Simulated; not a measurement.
# ThSi₃Rh: relax at fixed volume, PBE (computed with an electronic-structure code, plane waves, PAW)

Space group I4mm (No. 107). a = 4.283 Å, b = 4.283 Å, c = 9.647 Å, α = 90.00°, β = 90.00°, γ = 90.00°
```
atom  site  symmetry       x       y       z
  Rh    2a       4mm  0.5000  0.5000  0.1557
  Si    2a       4mm  0.0000  0.0000  0.4088
  Si    4b      2mm.  0.5000  0.0000  0.2644
  Th    2a       4mm  0.0000  0.0000  0.0006
```

Run with:

```bash
dft run input.yaml --threads 8 --pin off --max-ram 12288MiB --backend cpu --events-out ev --progress --plain --runs-dir out
```

The input:

```yaml
crystal:
  lattice:
    - [-2.1413885227, 2.1413885227, 4.8234355431]
    - [2.1413885227, -2.1413885227, 4.8234355431]
    - [2.1413885227, 2.1413885227, -4.8234355431]
  atoms:
    - { symbol: Rh, position: [0.6556684245, 0.6556684245, 0.0] }
    - { symbol: Si, position: [0.4088345142, 0.4088345142, 0.0] }
    - { symbol: Si, position: [0.2644356809, 0.7644356809, 0.5] }
    - { symbol: Si, position: [0.7644356809, 0.2644356809, 0.5] }
    - { symbol: Th, position: [1.0006257095, 1.0006257095, 0.0] }
basis:
  ecutwfc: 420
  ecutrho_ratio: 4
kpoints:
  mp_grid: { grid: [8, 8, 8] }
hamiltonian:
  xc: pbe
scf:
  occupations: { method: gaussian, width: 0.05 }
output:
  forces: true
  stress: true
  eigenvalues: true
relax:
  f_tol: 0.01
  max_steps: 40
  cell: { stress_tol: 0.1, fix: [volume] }
```

Output (shortened):

```
Engine: dft, aarch64-unknown-linux-gnu
Crystal: 5 atoms, lattice volume = 88.472 Å³
Basis set: ecut = 420 eV, 1737 PW (Γ), exchange–correlation on 80×80×80 points (8 copies of the dense FFT grid, shifted against one another)
Bands: 26, of which v1, the nominal top of the filled ones, is band 21 counted from 1 (20 counted from 0)
Symmetry: 8 space group operations
Space group: I4mm (ITA 107), of the structure as read, at distance tolerance 4.5e-5 Å
k-points: 59 of 512 (time reversal used)
Initial wavefunctions: pseudopotential atomic-orbital guess
Functional: x = pbe(κ = 0.804, μ = 0.2195149727645171), c = pbe(β = 0.06672455060314922)
SCF iter   1: F=—  HF=-21548.086041 eV  |F-HF|=—  |Δ(HF+E_count)|=         —  Δρ=4.40e-3  dr2=1.45e-2  ethr=1.77e-3  ⟨swp⟩=5.6  Hψ=6787  notcnv=0
[…]
Free energy (F): -21548.087253 eV
Harris-Foulkes:  -21548.087253 eV  (|F-HF|=2.53e-9)
Internal energy: -21548.085257 eV  (E = F + TS)
E sigma→0 (E₀):  -21548.086255 eV
Entropy (-TS):   -0.001996 eV (-0.399 meV/atom)
Fermi energy:    14.498770 eV
--- Forces (eV/Å), atoms counted from 1 ---
  atom   1  Rh     0.00000000     0.00000000    -0.00131832
  atom   2  Si    -0.00000000    -0.00000000     0.00315981
  atom   3  Si    -0.00000000     0.00000000    -0.00079678
  atom   4  Si     0.00000000     0.00000000    -0.00079678
  atom   5  Th     0.00000000     0.00000000    -0.00025684
--- Stress (GPa, compression-positive) ---
        0.102515       0.000000      -0.000000
        0.000000       0.102515      -0.000000
       -0.000000       0.000000       0.090387
  P = ⅓ Tr σ = 0.0985 GPa (0.985 kbar)
--- Relaxed structure (4 steps of the walk, 4 accepted, 1 SCFs on fresh bases) ---
  F+E_penalty+E_count = -21548.08725279 eV   max|allowed force component| = 3.162e-3 eV/Å   (the final SCF, on the basis selected at the relaxed cell)
  cell:  # Å, volume = 88.4723 Å³
    - [-2.138850501360238, 2.138850501360238, 4.834889588789695]
    - [2.138850501360238, -2.138850501360238, 4.834889588789695]
    - [2.138850501360238, 2.138850501360238, -4.834889588789695]
  atoms:
    - { symbol: Rh, position: [0.6553438289263925, 0.6553438289263925, -8.748454061937924e-34] }
    - { symbol: Si, position: [0.40967367588028764, 0.40967367588028764, -9.80496067527264e-34] }
    - { symbol: Si, position: [0.2642369202775666, 0.7642369202775666, 0.5] }
    - { symbol: Si, position: [0.7642369202775666, 0.2642369202775666, 0.5] }
    - { symbol: Th, position: [1.000508664638186, 1.000508664638186, -4.998575013498442e-34] }
```

In short: gap on the mesh zero (metallic on this mesh); pressure 0.1 GPa; final cell a = 5.703 Å, b = 5.703 Å, c = 5.703 Å, α = 135.95°, β = 135.95°, γ = 64.06°.

Time: 9.6 s on 8 threads of Arm Neoverse V2, with other jobs on the host, peak memory 0.57 GiB.

Caveats: its cell was relaxed in this study with PBE, without a dispersion term; spin–orbit coupling is left out; the structure was taken from the Materials Project database, whose cells are computed, and wasn't matched to a measured crystal.
